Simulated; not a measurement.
Runs of the program on Sr2CuO3. Symmetry: Immm, No. 71, orthorhombic system. Conventional cell: a = 3.485 Å, b = 3.912 Å, c = 12.688 Å, α = 90.00°, β = 90.00°, γ = 90.00°. Around Sr (site symmetry mm2) lie 7 O at 2.52 to 2.62 Å. Cu (site symmetry mmm) is surrounded by 4 O at 1.95 to 1.96 Å. Around O (site symmetry mmm) lie 2 Cu at 1.96 Å. Around O (site symmetry mm2) lie 1 Cu at 1.95 Å.

```tsv
task	level	potentials or basis	k mesh	cutoff (eV)	smearing	basis error allowed	mesh quality	gap on the mesh (eV)	pressure (GPa)	largest force (eV/Å)
density of states	PBEsol	all-electron PAW datasets made for the crystal	10 × 10 × 10	480	fermi-dirac 0.05 eV	-	not flagged	none	-2.1	0.16
single point	PBEsol	all-electron LAPW, scalar-relativistic	6 × 6 × 6	405	fermi-dirac 0.03 eV	0.002 eV/atom	coarse	-	-2.1	0.17
single point	PBEsol	all-electron LAPW, scalar-relativistic	10 × 10 × 10	438	fermi-dirac 0.05 eV	0.001 eV/atom	not flagged	none	-2.1	0.16
band structure	r2SCAN	all-electron LAPW, scalar-relativistic	10 × 10 × 10	405	fermi-dirac 0.05 eV	0.002 eV/atom	not flagged	-	0.1	0.13
band structure	PBEsol	all-electron LAPW, scalar-relativistic	10 × 10 × 10	405	fermi-dirac 0.05 eV	0.002 eV/atom	not flagged	-	-2.1	0.16
band structure	LDA	all-electron LAPW, scalar-relativistic	10 × 10 × 10	405	fermi-dirac 0.05 eV	0.002 eV/atom	not flagged	-	(b)	(a)
```

Alike in all rows: no spin polarisation; cell as given.

Fill in the values left out.

(a) 0.18; (b) -6.2.

Caveats: some runs use coarse meshes; the run has no spin polarisation; an odd number of electrons without spin polarisation forces a metal (some runs); a magnetic or distorted state may lie lower (some runs); semilocal functionals often make such compounds metallic where correlation or magnetic order opens a gap, which also shifts bond lengths (some runs); the program warned that the printed levels may be off, so bands, gaps and densities of states are rough (some runs); the k mesh is thin for a metal, which can move the energy by tens of meV per atom (some runs).

A k mesh can miss the band edges, and the runs leave out spin-orbit coupling on Sr.

A gap of «none» marks a metal or a gap under the smearing width.

Not every run made on this cell is shown here.

Time and hardware: 6 timed runs behind this (inputs of 6 atoms) needed 2.4 to 3.9 min of wall time each (median 3.6 min), on 4 threads of various AMD EPYC, Arm Neoverse and Intel Xeon processors. Of these: PBEsol single point (2 runs), 2.4 to 2.5 min each; PBEsol band structure, 3.6 min; LDA band structure, 3.6 min; r2SCAN band structure, 3.9 min. Launch command: `dft run input.yaml --threads 4 --pin off --max-ram 12288MiB --backend cpu --events-out ev --progress --plain --runs-dir out`. The times give a sense of scale, and aren't a controlled comparison. The hosts were shared, so the times are rough. The program was a development build.
